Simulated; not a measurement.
A relaxed cell of ZnCdS₂ is given with its symmetry left out. It was relaxed at this level from a Materials Project cell.

Level of theory: DFT PBE, scalar-relativistic, plane waves, PAW. Cutoff 420 eV, Γ-centred mesh, Gaussian smearing, no spin polarisation.

```cif
data_structure
_symmetry_space_group_name_H-M 'P 1'
_symmetry_Int_Tables_number 1
_cell_length_a 4.0061
_cell_length_b 4.0061
_cell_length_c 6.6239
_cell_angle_alpha 90.000
_cell_angle_beta 90.000
_cell_angle_gamma 120.000
_cell_volume 92.07
loop_
_atom_site_label
_atom_site_type_symbol
_atom_site_fract_x
_atom_site_fract_y
_atom_site_fract_z
_atom_site_occupancy
Zn1 Zn 0.00000 0.00000 0.99989 1
Cd1 Cd 0.33333 0.66667 0.50571 1
S1 S 0.33333 0.66667 0.89155 1
S2 S 0.00000 0.00000 0.35485 1
```

The zero of energy is the elements' standard structures at the same level; no fitted shifts are applied.

Q: What space group does it have?

A: P3m1 (No. 156), with Zn and Cd ordered on wurtzite sites. Conventional cell: a = 4.006 Å, c = 6.624 Å. Zn is surrounded by 4 S at 2.35–2.42 Å; Cd is surrounded by 4 S at 2.52–2.56 Å; S on its first site is surrounded by 3 Zn at 2.42 Å and 1 Cd at 2.56 Å; S on its second site is surrounded by 1 Zn at 2.35 Å and 3 Cd at 2.52 Å.

Q: What is its formation energy per atom?

A: −0.708 eV/atom.

Q: Is it a metal?

A: No, the gap on the 12×12×4 mesh is 1.32 eV.

The last run used a 12×12×4 mesh (in the run's order of axes) for its 4-atom cell and Gaussian smearing of 0.02 eV. Kohn–Sham gaps at this level usually fall short of measured ones. The reference form of S is held partly by dispersion forces, which this level lacks. Symmetry constrained the relaxation, so the result can be a saddle point. Another cell of ZnCdS2 relaxed alike, in P-4m2 (a Materials Project cell), lies 15 meV/atom lower, so this cell isn't the stable form at this level.

Wall times with 4 atoms in the input, where recorded: PBE single point, 5.1 s; PBE cell relaxation (2 runs), 71 to 74 s each. They ran on one thread of Arm Neoverse V2. Launch command: `dft run input.yaml --threads 1 --pin off --max-ram 2560MiB --backend cpu --events-out ev --progress --plain --runs-dir out`. This isn't a like-for-like benchmark. The hosts were shared, and the program was a development build.
